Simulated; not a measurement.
NaGdSe2 under changes of volume

One of the cells (26.032 Å³/atom); the others are scaled copies at fixed shape and fractional positions:

```
Gd Se Na
1.0
     2.08535    1.20398    6.91235
    -2.08535    1.20398    6.91235
     0.00000   -2.40796    6.91235
Gd Se Na
1 2 1
Direct
  0.00000 0.00000 0.00000
  0.25547 0.25547 0.25547
  0.74453 0.74453 0.74453
  0.50000 0.50000 0.50000
```

The cell comes from a database or a generator and needn't be the stable form of this composition.

```yaml
Program: an electronic-structure code
Functional: PBEsol
Potentials_or_basis: built-in PAW
Cutoff: "420 eV (not typed: the program's choice for these potentials)"
k_mesh: 8 × 8 × 8
Occupations: fermi-dirac, width 0.05 eV
Spin: collinear spin, ferromagnetic start
Starting_moments: "[7.0, 0.0, 0.0, 0.0] μB"
```

```tsv
volume (Å³/atom)	energy over the lowest point (meV/atom)	pressure (GPa)	gap on the mesh (eV)	largest force (eV/Å)
24.471	4.61	1.9	1.37	0.131
24.991	?	?	?	?
25.512	0.00	-0.4	1.30	0.099
26.032	3.10	-1.5	1.27	0.202
26.553	9.32	-2.4	1.23	0.298
27.074	18.35	-3.2	1.19	0.387
27.594	29.90	-3.9	1.16	0.470
```

Q: What does the run at 24.991 Å³/atom give?

A: Energy over the lowest point 0.37 meV/atom; pressure 0.7 GPa; gap on the mesh 1.33 eV; largest force 0.012 eV/Å.

Worked out: A Birch-Murnaghan fit of order 3 (a polynomial in V^(-2/3)) to the other rows has its minimum at 25.30 Å³/atom with B0 = V·E''(V) = 54 GPa and B' = 4.2 at fixed shape and positions, which overstates the stiffness. It gives 0.38 meV/atom at 24.991 Å³/atom, against the run's 0.37, and -dE/dV = 0.7 GPa, against 0.7. A straight line through the other rows of the gap, of slope -1.77 eV per unit of ln V, gives 1.34 eV, against the run's 1.33.

Energies are extrapolated to zero smearing.

Caveats: spin-orbit coupling is left out, which moves the levels of the heavy elements; a cell with one magnetic atom can't hold antiferromagnetic order, which such compounds often take; without U or exact exchange the f levels are misplaced, which can shift volumes; the PAW data sets come from PBE, with cores solved anew for the run's functional, which leaves a small shift of forces and pressure.

A mesh can miss the band edges.

Timing: 7 timed runs behind this (PBEsol single point; inputs of 4 atoms) took 38 to 50 s of wall time each (median 41 s), on 2 threads of Intel Xeon at 2.5 GHz (Skylake/Cascade Lake). Launch command: `dft run input.yaml --threads 2 --pin off --max-ram 5632MiB --backend cpu --events-out ev --progress --plain --runs-dir out`. The hosts were shared with other jobs. The program was a development build.
